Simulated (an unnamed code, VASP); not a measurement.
# SnCl2: VASP beside the unnamed code

One calculation is typed for both programs; each brings its own data sets. How far apart do they land? The cell is taken from a series of runs on this material, whose earlier steps may have relaxed, scaled, displaced or heated it; both programs get it as it stands.

Calculated with the unnamed code; plane waves, with VASP 6.6.1 beside it; PBEsol.

## 1. Set-up

Symmetry: Pnma, No. 62, orthorhombic system. The conventional cell has a = 7.793 Å, b = 4.430 Å, c = 9.207 Å, α = 90.00°, β = 90.00°, γ = 90.00°. Nearest to Sn lie 5 Cl at 2.66 to 3.06 Å. Nearest to Cl lie 2 Sn at 2.78 Å. Cl has 3 Sn at 2.66 to 3.06 Å nearest. Farther neighbours and most contacts between anions are not listed.

## 2. VASP: single point, PBEsol, pair 1

A single point takes one fixed geometry, so differences don't come from the geometry; what else differs is listed under the comparison.

Lines of VASP's logs that name or quote its potential files are left out.

INCAR

```
SYSTEM = SnCl2
PREC = Accurate
ENCUT = 500
EDIFF = 1E-06
NELM = 120
ISMEAR = -1
SIGMA = 0.02
LREAL = .FALSE.
ALGO = Normal
GGA = PS
NBANDS = 69
LORBIT = 11
LWAVE = .FALSE.
LCHARG = .FALSE.
ISIF = 2
LASPH = .TRUE.
GGA_COMPAT = .FALSE.
EFERMI = MIDGAP
KPAR = 2
```

POSCAR

```
SnCl2
1.0
    7.7930000000      0.0000000000      0.0000000000
    0.0000000000      4.4300000000      0.0000000000
    0.0000000000      0.0000000000      9.2070000000
Sn Cl
4 8
Direct
    0.2690000000      0.7500000000      0.4260000000
    0.7310000000      0.2500000000      0.5740000000
    0.7690000000      0.7500000000      0.0740000000
    0.2310000000      0.2500000000      0.9260000000
    0.8560000000      0.7500000000      0.4250000000
    0.1440000000      0.2500000000      0.5750000000
    0.3560000000      0.7500000000      0.0750000000
    0.6440000000      0.2500000000      0.9250000000
    0.4780000000      0.7500000000      0.6550000000
    0.5220000000      0.2500000000      0.3450000000
    0.9780000000      0.7500000000      0.8450000000
    0.0220000000      0.2500000000      0.1550000000
```

KPOINTS

```
Automatic mesh
0
Gamma
3 4 2
0 0 0
```

The projector-augmented-wave data sets are Sn_d and Cl (PBE family, release 64).

Launch:

```console
mpirun -np 2 vasp_std
```

Numbers of over 12 decimals in the logs are rounded to 6 here.

Output:

```text
[banner, memory and clock lines left out]
running    2 mpi-ranks, on    1 nodes
 distrk:  each k-point on    1 cores,    2 groups
 distr:  one band on    1 cores,    1 groups

 POSCAR found type information on POSCAR SnCl
 POSCAR found :  2 types and      12 ions
|                                                                             |
|               ----> ADVICE to this user running VASP <----                  |
|                                                                             |
|     You enforced a specific xc type in the INCAR file but a different       |
|     [... a line on the potential file left out ...]
|     I HOPE YOU KNOW WHAT YOU ARE DOING!                                     |
|                                                                             |

 LDA part: xc-table for (Slater+PW92), standard interpolation
 POSCAR, INCAR and KPOINTS ok, starting setup
 FFT: planning ... GRIDC
 FFT: planning ... GRID_SOFT
 FFT: planning ... GRID
 WAVECAR not read
 entering main loop
       N       E                     dE             d eps       ncg     rms          rms(c)
DAV:   1     0.141906302280E+04    0.14191E+04   -0.47456E+04  1701   0.188E+03
DAV:   2     0.245226806054E+03   -0.11738E+04   -0.11340E+04  1760   0.541E+02
DAV:   3    -0.226190621939E+02   -0.26785E+03   -0.25358E+03  1998   0.215E+02
DAV:   4    -0.455992448742E+02   -0.22980E+02   -0.22508E+02  1880   0.659E+01
DAV:   5    -0.465636175529E+02   -0.96437E+00   -0.95876E+00  1973   0.143E+01    0.105E+01
DAV:   6    -0.448884412780E+02    0.16752E+01   -0.27643E+00  2297   0.823E+00    0.641E+00
DAV:   7    -0.447979779064E+02    0.90463E-01   -0.10459E+00  2204   0.370E+00    0.259E+00
DAV:   8    -0.447973183396E+02    0.65957E-03   -0.17594E-01  2048   0.211E+00    0.430E-01
DAV:   9    -0.447949022427E+02    0.24161E-02   -0.16678E-02  2255   0.723E-01    0.164E-01
DAV:  10    -0.447953446531E+02   -0.44241E-03   -0.22563E-03  1840   0.186E-01    0.983E-02
DAV:  11    -0.447955248617E+02   -0.18021E-03   -0.41460E-04  2075   0.107E-01    0.378E-02
DAV:  12    -0.447955193536E+02    0.55081E-05   -0.37150E-05  1888   0.317E-02    0.966E-03
DAV:  13    -0.447955218060E+02   -0.24524E-05   -0.84915E-06  1620   0.109E-02    0.383E-03
DAV:  14    -0.447955215706E+02    0.23543E-06   -0.89978E-07  1008   0.503E-03
   1 F= -.44795522E+02 E0= -.44795522E+02  d E =0.000000E+00
```

Hardware: 2 MPI ranks of AMD EPYC 9R45 (Zen 5), shared host.

Parts of OUTCAR (step 2):

```text
ion  position               nearest neighbor table
   1  0.269  0.750  0.426-   9 2.66   6 2.78   6 2.78  10 3.06  10 3.06
   2  0.731  0.250  0.574-  10 2.66   5 2.78   5 2.78   9 3.06   9 3.06
   3  0.769  0.750  0.074-  11 2.66   8 2.78   8 2.78  12 3.06  12 3.06
   4  0.231  0.250  0.926-  12 2.66   7 2.78   7 2.78  11 3.06  11 3.06
   5  0.856  0.750  0.425-   2 2.78   2 2.78
   6  0.144  0.250  0.575-   1 2.78   1 2.78
   7  0.356  0.750  0.075-   4 2.78   4 2.78
   8  0.644  0.250  0.925-   3 2.78   3 2.78
   9  0.478  0.750  0.655-   1 2.66   2 3.06   2 3.06
  10  0.522  0.250  0.345-   2 2.66   1 3.06   1 3.06
  11  0.978  0.750  0.845-   3 2.66   4 3.06   4 3.06
  12  0.022  0.250  0.155-   4 2.66   3 3.06   3 3.06

  LATTYP: Found a simple orthorhombic cell.
 ALAT       =     4.4300000000
 B/A-ratio  =     1.7591422122
 C/A-ratio  =     2.0783295711

 Subroutine GETGRP returns: Found  8 space group operations
 (whereof  2 operations were pure point group operations)

The static configuration has the point symmetry S_2 .
 The point group associated with its full space group is D_2h.

 Found     12 irreducible k-points:

   k-points           NKPTS =     12   k-points in BZ     NKDIM =     12   number of bands    NBANDS=     69

   dimension x,y,z NGX =    60 NGY =   32 NGZ =   70
   dimension x,y,z NGXF=   120 NGYF=   64 NGZF=  140

   ENCUT  =  500.0 eV  36.75 Ry    6.06 a.u.  14.21  8.08 16.79*2*pi/ulx,y,z

   NELECT =     112.0000    total number of electrons

 k-points in reciprocal lattice and weights: Automatic mesh
   0.00000000  0.00000000  0.00000000       0.042
   0.33333333  0.00000000  0.00000000       0.083
   0.00000000  0.25000000  0.00000000       0.083
   0.33333333  0.25000000  0.00000000       0.167
   0.00000000  0.50000000  0.00000000       0.042
   0.33333333  0.50000000  0.00000000       0.083
   0.00000000  0.00000000  0.50000000       0.042
   0.33333333  0.00000000  0.50000000       0.083
   0.00000000  0.25000000  0.50000000       0.083
   0.33333333  0.25000000  0.50000000       0.167
   0.00000000  0.50000000  0.50000000       0.042
   0.33333333  0.50000000  0.50000000       0.083

 average (electrostatic) potential at core
       1-103.1587       2-103.1587       3-103.1587       4-103.1587       5 -91.8281
       6 -91.8281       7 -91.8281       8 -91.8281       9 -91.8561      10 -91.8561
      11 -91.8561      12 -91.8561

 E-fermi :   4.0329

 k-point     1 :       0.0000    0.0000    0.0000
  band No.  band energies     occupation
    ...
     52       1.4492      2.00000
     53       1.5331      2.00000
     54       2.1452      2.00000
     55       2.3313      2.00000
     56       2.4207      2.00000
     57       5.8083      0.00000
     58       5.9781      0.00000
     59       6.0880      0.00000
     60       6.1512      0.00000
     61       6.4875      0.00000
    ...

 k-point     2 :       0.3333    0.0000    0.0000
  band No.  band energies     occupation
    ...
     52       1.5677      2.00000
     53       1.8511      2.00000
     54       2.1799      2.00000
     55       2.3623      2.00000
     56       2.4085      2.00000
     57       5.6362      0.00000
     58       5.7116      0.00000
     59       5.9222      0.00000
     60       6.1419      0.00000
     61       6.4733      0.00000
    ...

 k-point     3 :       0.0000    0.2500    0.0000
  band No.  band energies     occupation
    ...
     52       1.5813      2.00000
     53       2.0572      2.00000
     54       2.1326      2.00000
     55       2.2323      2.00000
     56       2.5244      2.00000
     57       5.9431      0.00000
     58       6.3982      0.00000
     59       6.5158      0.00000
     60       6.5687      0.00000
     61       6.6675      0.00000
    ...

  Total       -3.0108423     -3.4364371     -2.1645897      0.0000000      0.0000000      0.0000000
  in kB      -15.1765149    -17.3217768    -10.9108760      0.0000000      0.0000000      0.0000000
  external PRESSURE =     -14.4697225 kB  Pullay stress =       0.0000000 kB

  energy-cutoff  :      500.00
  volume of cell :      317.85
      direct lattice vectors                 reciprocal lattice vectors
     7.793000000  0.000000000  0.000000000     0.128320287  0.000000000  0.000000000
     0.000000000  4.430000000  0.000000000     0.000000000  0.225733634  0.000000000
     0.000000000  0.000000000  9.207000000     0.000000000  0.000000000  0.108613012

 POSITION                                       TOTAL-FORCE (eV/Angst)
 -----------------------------------------------------------------------------------
      2.09632      3.32250      3.92218         0.083369      0.000000      0.089999
      5.69668      1.10750      5.28482        -0.083369      0.000000     -0.089999
      5.99282      3.32250      0.68132         0.083369     -0.000000     -0.089999
      1.80018      1.10750      8.52568        -0.083369      0.000000      0.089999
      6.67081      3.32250      3.91297         0.004536     -0.000000      0.017657
      1.12219      1.10750      5.29403        -0.004536     -0.000000     -0.017657
      2.77431      3.32250      0.69053         0.004536     -0.000000     -0.017657
      5.01869      1.10750      8.51647        -0.004536     -0.000000      0.017657
      3.72505      3.32250      6.03059         0.044309     -0.000000     -0.130912
      4.06795      1.10750      3.17641        -0.044309     -0.000000      0.130912
      7.62155      3.32250      7.77991         0.044309     -0.000000      0.130912
      0.17145      1.10750      1.42709        -0.044309     -0.000000     -0.130912
 -----------------------------------------------------------------------------------
    total drift:                               -0.000000     -0.000000      0.000000

  FREE ENERGIE OF THE ION-ELECTRON SYSTEM (eV)
  ---------------------------------------------------
  free  energy   TOTEN  =       -44.7955215706 eV

  energy  without entropy=      -44.7955215706  energy(sigma->0) =      -44.79552157

 total charge
# of ion       s       p       d       tot
------------------------------------------
    1        1.445   0.483   9.992  11.920
    2        1.445   0.483   9.992  11.920
    3        1.445   0.483   9.992  11.920
    4        1.445   0.483   9.992  11.920
    5        1.597   3.471   0.000   5.068
    6        1.597   3.471   0.000   5.068
    7        1.597   3.471   0.000   5.068
    8        1.597   3.471   0.000   5.068
    9        1.595   3.468   0.000   5.063
   10        1.595   3.468   0.000   5.063
   11        1.595   3.468   0.000   5.063
   12        1.595   3.468   0.000   5.063
--------------------------------------------------
tot         18.546  29.688  39.967  88.202

[... 3 further parts left out ...]
```

The run ends at a pressure of -1.45 GPa, with forces up to 0.14 eV/Å.

## 3. The unnamed code: single point, PBEsol, pair 1

The unnamed code runs on its default PAW (the set named soft_2) files.

The same cell, functional, mesh and smearing now go to the unnamed code, which takes its cutoff from its data sets.

input.yaml

```yaml
crystal:
  lattice:
    - [7.793, 0.0, 0.0]
    - [0.0, 4.43, 0.0]
    - [0.0, 0.0, 9.207]
  atoms:
    - { symbol: Sn, position: [0.269, 0.75, 0.426] }
    - { symbol: Sn, position: [0.731, 0.25, 0.574] }
    - { symbol: Sn, position: [0.769, 0.75, 0.074] }
    - { symbol: Sn, position: [0.231, 0.25, 0.926] }
    - { symbol: Cl, position: [0.856, 0.75, 0.425] }
    - { symbol: Cl, position: [0.144, 0.25, 0.575] }
    - { symbol: Cl, position: [0.356, 0.75, 0.075] }
    - { symbol: Cl, position: [0.644, 0.25, 0.925] }
    - { symbol: Cl, position: [0.478, 0.75, 0.655] }
    - { symbol: Cl, position: [0.522, 0.25, 0.345] }
    - { symbol: Cl, position: [0.978, 0.75, 0.845] }
    - { symbol: Cl, position: [0.022, 0.25, 0.155] }
kpoints:
  mp_grid: { grid: [3, 4, 2] }
scf:
  occupations: { method: fermi_dirac, width: 0.02 }
hamiltonian:
  xc: pbesol
output:
  forces: true
  stress: true
  efg: { quadrupole_moments_barn: { Cl: -0.08112 } }
```

Launch:

```console
dft run input.yaml --threads 8 --pin off --max-ram 16384MiB --backend cpu --events-out ev --progress --plain --runs-dir out
```

Output:

```text
Sn: output.efg is read without spin–orbit coupling, which moves field gradients at and beside such atoms by some per cent and up to a factor of two; PAW files take it under magnetization.noncollinear and magnetization.spin_orbit
Engine: dft, aarch64-unknown-linux-gnu
Pseudopotentials: kind: paw
Pseudopotential: Sn, paw, valence charge 14, recommended cutoff 420 eV (normal), Sn.paw
Pseudopotential: Cl, paw, valence charge 7, recommended cutoff 420 eV (normal), Cl.paw
Functional definition: PBEsol
  exchange = pbesol_x
  correlation = pbesol_c
Crystal: 12 atoms, lattice volume = 317.853 Å³
Basis set: ecut = 420 eV, 6195 PW (Γ), exchange–correlation on 108×60×128 points (8 copies of the dense FFT grid, shifted against one another)
Bands: 68, of which v1, the nominal top of the filled ones, is band 56 counted from 1 (55 counted from 0)
Symmetry: 8 space group operations
Space group: Pnma (ITA 62), of the structure as read, at distance tolerance 6.8e-5 Å
k-points: 12 of 24
Non-local potential: Sn, projectors of the file, l = 0: 2, l = 1: 2, l = 2: 2, l = 3: 2
Non-local potential: Cl, projectors of the file, l = 0: 2, l = 1: 2, l = 2: 2
PAW form: soft (Blöchl's): semilocal exchange-correlation on the pseudo side does not see the compensation charge
PAW frozen core: Sn, regenerated for the run's functional, and the local potential with it (the file was generated under x = pbe(κ = 0.804, μ = 0.219515), c = pbe(β = 0.066725))
PAW frozen core: Cl, regenerated for the run's functional, and the local potential with it (the file was generated under x = pbe(κ = 0.804, μ = 0.219515), c = pbe(β = 0.066725))
PAW one-centre angular grid: Sn, 590 points (default); XC on 64 Gauss nodes
PAW one-centre angular grid: Cl, 110 points (default); XC on 64 Gauss nodes
Initial density: superposition of atomic densities (neutral atoms: chi_scale 0, normalization atom), corrected by the library's trained network
Initial wavefunctions: pseudopotential atomic-orbital guess
Functional: x = pbesol(κ = 0.804, μ = 0.123457), c = pbesol(β = 0.046)
SCF iter   1: F=—  HF=-32297.444989 eV  |F-HF|=—  |Δ(HF+E_count)|=         —  Δρ=4.80e-3  dr2=1.17e-1  ethr=1.77e-3  ⟨swp⟩=7.8  Hψ=3486  notcnv=0
preconditioner: auto → Resta (q_TF=auto, 2.293 Å⁻¹)  ε∞=3.2  [insulator: Δε(μ)=2.945 eV  Ē_g=14.764 eV  σ=0.020 eV  W_gap=1.00  n_scr=72 (ndim 8)  ℏωp=22.0 eV  f_vac=0.011  D(μ)=0.00/eV (n_scr^D=0)  ε∞_Penn≈3.2]
SCF iter   2: F=—  HF=-32297.409897 eV  |F-HF|=—  |Δ(HF+E_count)|=   3.51e-2  Δρ=1.57e-3  dr2=8.03e-3  ethr=1.05e-4  ⟨swp⟩=2.7  Hψ=1381  notcnv=0  defer=76
SCF iter   3: F=—  HF=-32297.408516 eV  |F-HF|=—  |Δ(HF+E_count)|=   1.38e-3  Δρ=5.13e-4  dr2=5.82e-4  ethr=7.17e-6  ⟨swp⟩=2.0  Hψ=1480  notcnv=0  defer=40
automatic band count: iteration 3 solves 65 bands in place of 68: the levels show a gap, and the empty bands left out lie too high to hold charge; the band table lists the bands solved (type scf.n_extra_bands for more)
SCF iter   4: F=—  HF=-32297.408743 eV  |F-HF|=—  |Δ(HF+E_count)|=   2.26e-4  Δρ=1.68e-4  dr2=7.33e-5  ethr=5.19e-7  ⟨swp⟩=2.6  Hψ=1049  notcnv=0  defer=40
SCF iter   5: F=—  HF=-32297.408928 eV  |F-HF|=—  |Δ(HF+E_count)|=   1.86e-4  Δρ=2.67e-5  dr2=2.75e-6  ethr=6.55e-8  ⟨swp⟩=2.0  Hψ=1069  notcnv=0  defer=40
SCF iter   6: F=—  HF=-32297.408932 eV  |F-HF|=—  |Δ(HF+E_count)|=   3.63e-6  Δρ=6.97e-6  dr2=2.53e-7  ethr=2.46e-9  ⟨swp⟩=2.0  Hψ=1172  notcnv=0  defer=40
SCF iter   7: F=-32297.408932 eV  HF=-32297.408932 eV  |F-HF|=5.22e-9  |Δ(HF+E_count)|=   6.84e-8  Δρ=2.27e-6  dr2=2.61e-8  ethr=8.93e-11  ⟨swp⟩=5.0  Hψ=3027  notcnv=0
SCF 1 converged in 7 iterations: F = -32297.408932 eV  dr2 = 2.61e-8
  greatest PAW one-centre occupation: 0.993 electrons in one spin orbital (limit 2), on the Sn atom at site 3 (counted from 0), in its partial waves of l = 2
SCF converged after 7 iterations
Free energy (F): -32297.408932 eV
Harris-Foulkes:  -32297.408932 eV  (|F-HF|=5.22e-9)
Internal energy: -32297.408932 eV  (E = F + TS)
E sigma→0 (E₀):  -32297.408932 eV
Fermi energy:    5.738273 eV
--- Per-component energies (eV) ---
  E_band       = -692.905449
  E_kinetic    = 2018.227744
  E_local      = -6226.179026  (includes V_loc(G=0)·N_el)
  E_nonlocal   = 105.979730
  E_hartree    = 3063.274866
  E_xc         = -2364.720336
  E_vxc        = -1356.054611  (∫ρ·V_xc dr)
  E_paw        = -21372.691928  (= ΣΔE_a)
  E_vpaw       = -1361.428956  (= ΣTr[D̂ρ^β])
  E_aug_tail   = 0.000751  (compensation charges beyond the density's cutoff)
  E_ewald      = -7523.067550
  E_core_change = 1.766816  (= ΣΔE_core)
  E_smearing   = -0.000000  (= −TS)
  E_closure    = -0.000000  (closes the sum)
  Σ components = -32297.408932   (vs F -32297.408932, Δ=0.00e0)
--- Forces (eV/Å), atoms counted from 1 ---
  atom   1  Sn     0.08224823     0.00000000     0.09743093
  atom   2  Sn    -0.08224823    -0.00000000    -0.09743093
  atom   3  Sn     0.08224823    -0.00000000    -0.09743093
  atom   4  Sn    -0.08224823     0.00000000     0.09743093
  atom   5  Cl     0.00249911     0.00000000     0.02311248
  atom   6  Cl    -0.00249911    -0.00000000    -0.02311248
  atom   7  Cl     0.00249911     0.00000000    -0.02311248
  atom   8  Cl    -0.00249911    -0.00000000     0.02311248
  atom   9  Cl     0.04388459    -0.00000000    -0.13644590
  atom  10  Cl    -0.04388459     0.00000000     0.13644590
  atom  11  Cl     0.04388459     0.00000000     0.13644590
  atom  12  Cl    -0.04388459    -0.00000000    -0.13644590
  max |Σ_I F_I| component: 6.51e-18 eV/Å
--- Stress (GPa, compression-positive) ---
       -1.473451      -0.000000       0.000000
       -0.000000      -1.693768      -0.000000
        0.000000      -0.000000      -1.046015
  P = ⅓ Tr σ = -1.4044 GPa (-14.044 kbar)
--- PAW observables at the nuclei: V_zz in 10²¹ V/m², potentials from the cell's mean, atoms counted from 1 ---
  atom   1  Sn V_zz =    -6.643142   η = 0.8511   by run symmetry: allowed
            electrostatic potential = -8167.399298 V   contact ρ = none
  atom   2  Sn V_zz =    -6.643142   η = 0.8511   by run symmetry: allowed
            electrostatic potential = -8167.399298 V   contact ρ = none
  atom   3  Sn V_zz =    -6.643142   η = 0.8511   by run symmetry: allowed
            electrostatic potential = -8167.399298 V   contact ρ = none
  atom   4  Sn V_zz =    -6.643142   η = 0.8511   by run symmetry: allowed
            electrostatic potential = -8167.399298 V   contact ρ = none
  atom   5  Cl V_zz =    -6.709346   η = 0.5530   by run symmetry: allowed   C_q = +13.1602 MHz
            electrostatic potential = -1775.310846 V   contact ρ = none
  atom   6  Cl V_zz =    -6.709346   η = 0.5530   by run symmetry: allowed   C_q = +13.1602 MHz
            electrostatic potential = -1775.310846 V   contact ρ = none
  atom   7  Cl V_zz =    -6.709346   η = 0.5530   by run symmetry: allowed   C_q = +13.1602 MHz
            electrostatic potential = -1775.310846 V   contact ρ = none
  atom   8  Cl V_zz =    -6.709346   η = 0.5530   by run symmetry: allowed   C_q = +13.1602 MHz
            electrostatic potential = -1775.310846 V   contact ρ = none
  atom   9  Cl V_zz =    +5.962662   η = 0.0589   by run symmetry: allowed   C_q = -11.6956 MHz
            electrostatic potential = -1775.254033 V   contact ρ = none
  atom  10  Cl V_zz =    +5.962662   η = 0.0589   by run symmetry: allowed   C_q = -11.6956 MHz
            electrostatic potential = -1775.254033 V   contact ρ = none
  atom  11  Cl V_zz =    +5.962662   η = 0.0589   by run symmetry: allowed   C_q = -11.6956 MHz
            electrostatic potential = -1775.254033 V   contact ρ = none
  atom  12  Cl V_zz =    +5.962662   η = 0.0589   by run symmetry: allowed   C_q = -11.6956 MHz
            electrostatic potential = -1775.254033 V   contact ρ = none
```

Run time: 1.9 s. Hardware: 8 threads of Arm Neoverse V2, shared host; peak memory 1.2 GiB.

The run ends at a pressure of -1.40 GPa, with forces up to 0.14 eV/Å.

## 4. Differences

Known differences besides the potentials themselves: the cutoff is 420 eV in the unnamed code and 500 eV in VASP; the unnamed code makes its cores anew for this functional, VASP keeps those of its PBE data sets. Total energies have different zeros and are not compared.

Compared:

```csv
quantity,unnamed code,VASP,difference
pressure (GPa),-1.40,-1.45,+0.04
gap on the k mesh (eV),3.006,3.002,+0.005
```

Forces on 7 of the 12 atoms, those with the largest forces and the largest differences (eV/Å; atoms numbered as in POSCAR):

| atom | unnamed code x, y, z | VASP x, y, z |
| --- | --- | --- |
| Sn1 | 0.082, 0.000, 0.097 | 0.083, 0.000, 0.090 |
| Sn2 | -0.082, 0.000, -0.097 | -0.083, 0.000, -0.090 |
| Sn3 | 0.082, 0.000, -0.097 | 0.083, 0.000, -0.090 |
| Cl9 | 0.044, 0.000, -0.136 | 0.044, 0.000, -0.131 |
| Cl10 | -0.044, 0.000, 0.136 | -0.044, 0.000, 0.131 |
| Cl11 | 0.044, 0.000, 0.136 | 0.044, 0.000, 0.131 |
| Cl12 | -0.044, 0.000, -0.136 | -0.044, 0.000, -0.131 |

The forces differ by 3.7 meV/Å r.m.s., which is 5.9 % of the r.m.s. force of 0.062 eV/Å (both taken over all components). A gap on the mesh is an upper bound, since the band edges may lie between its points.

(Part 1 of 2 ends here.)

[Lines on the potential files, build, host, timing and source positions are cut from VASP's logs without a mark.]

[Logs are printed without paths, hosts, clocks, repeated set-up lines and the standing remarks that a program may print on its own settings, such as how far it seeks lower states.]

[Hosts, paths, dates, database ids (printed as entryN), source tags and the programs' standing remarks are cut or masked in the printed files.]

[VASP runs that did not converge can be left out without a line of their own.]
